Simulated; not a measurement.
# How fast does F move in AlGaP2?

These are results of an electronic-structure code, DFT PBE, scalar-relativistic, plane waves, PAW, not measurements. Settings: 420 eV cutoff, 3×3×3 k-mesh, Gaussian smearing of 0.02 eV, no spin polarisation.

Host crystal, relaxed:

```
Al Ga P
1.0
     3.89608    0.00000    0.00000
     0.00000    3.89608    0.00000
     0.00000    0.00000    5.50200
Al Ga P
1 1 2
Direct
  0.50000 0.50000 0.50000
  0.00000 0.00000 0.00000
  0.00000 0.50000 0.25116
  0.50000 0.00000 0.74884
```

In a supercell of 16 host sites with charge -1, interstitial F hops to an equivalent place, moving 3.55 Å. Climbing-image nudged elastic band at fixed cell; the order of the saddle wasn't checked, and the small cell leaves errors of about a tenth of an eV.

```csv
image,path (Å),E − E(0) (eV)
0,0.00,0.000
1,0.74,0.502
2,1.47,1.281
3,2.21,1.329
4,2.94,1.277
5,3.67,0.496
6,4.40,0.000
```

Q: What are the barriers forward and back, and what attempt frequency does the shape suggest?

A: Forward 1.33 eV, back 1.33 eV, the ends being level. For a sinusoidal profile E_b sin²(πx/l), with the F atom alone moving, ν = (1/l)√(E_b/2m) = 5.2×10¹² s⁻¹, within an order of magnitude of the customary 10¹³ s⁻¹; a true prefactor needs the vibrations at the minimum and at the saddle.

Q: With ν = 10¹³ s⁻¹, give the forward jump rate along this one path, the wait 1/k for that jump, the diffusivity D ≈ l²k and the distance √(Dt) covered in an hour at 300, 600 and 1000 K, taking the host as solid throughout.

A: k = ν exp(−E_b/k_BT):
| T (K) | k (1/s) | wait (s) | D (cm²/s) | √(Dt) in 1 h (nm) |
| --- | --- | --- | --- | --- |
| 300 | 4.7×10⁻¹⁰ | 2.1×10⁹ | 5.9×10⁻²⁵ | 4.6×10⁻⁴ |
| 600 | 69 | 0.015 | 8.6×10⁻¹⁴ | 176 |
| 1000 | 2.0×10⁶ | 5.0×10⁻⁷ | 2.5×10⁻⁹ | 3.0×10⁴ |

D = l²k holds for six equivalent jumps in three dimensions (z l²k/6) and is a scale otherwise. Long-range transport needs a connected net of such jumps, and traps slow it. D is that of an interstitial already there. An error of 0.1 eV in the barrier changes k by a factor of 48 at 300 K and 3.2 at 1000 K.

Cost: 1 run of about 55 core-minutes, on Arm Neoverse V1 (shared hosts).